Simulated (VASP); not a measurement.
A run of VASP 6.6.1 is set up as follows.

The input INCAR:

```
PREC     = Accurate       # precision mode
ENCUT    = 520            # plane-wave cutoff, eV
EDIFF    = 1E-6           # SCF threshold, eV
ISMEAR   = 0              # smearing method
SIGMA    = 0.0136         # smearing width, eV
LREAL    = False          # projectors in reciprocal space
LASPH    = True           # aspherical terms in the spheres
NELM     = 60             # most SCF steps
ALGO     = Normal         # electronic algorithm
ISIF     = 2              # what is computed and relaxed
LWAVE    = False          # write WAVECAR
LCHARG   = False          # write CHGCAR
GGA      = PE             # functional
NBANDS   = 16             # bands
```

Contents of KPOINTS:

```
Automatic mesh
0
Gamma
  5 5 5
  0.5 0.5 0.5
```

File POSCAR:

```
AlH3
1.0
    4.2625930000      0.0000000000      0.0000000000
   -2.1312960000      3.6915140000      0.0000000000
   -2.1312960000      1.2305050000      3.7795600000
Al H
2 6
Direct
    0.0000000000      0.0000000000      0.0000000000
    0.5000000000      0.5000000000      0.5000000000
    0.8800000000      0.7500000000      0.7500000000
    0.2500000000      0.3800000000      0.7500000000
    0.6200000000      0.1200000000      0.7500000000
    0.1200000000      0.2500000000      0.2500000000
    0.7500000000      0.6200000000      0.2500000000
    0.3800000000      0.8800000000      0.2500000000
```

Potentials or basis: VASP PAW PBE potentials, release 64 (Al, H).

Run with:

```sh
$ cat potpaw_PBE.64/Al/POTCAR potpaw_PBE.64/H/POTCAR > POTCAR
$ mpirun -np 1 vasp_std > vasp.out
```

(1) Estimate the largest force.

(2) Predict the pressure.

Results:

(1) 0.360 eV/Å.

(2) 12.2 GPa.

Time and hardware: the PBE single point behind this (8 atoms in its input) took 46 s of wall time on one MPI rank of Intel Xeon Platinum 8259CL (Skylake/Cascade Lake). The host was shared with other jobs, which can slow a run.
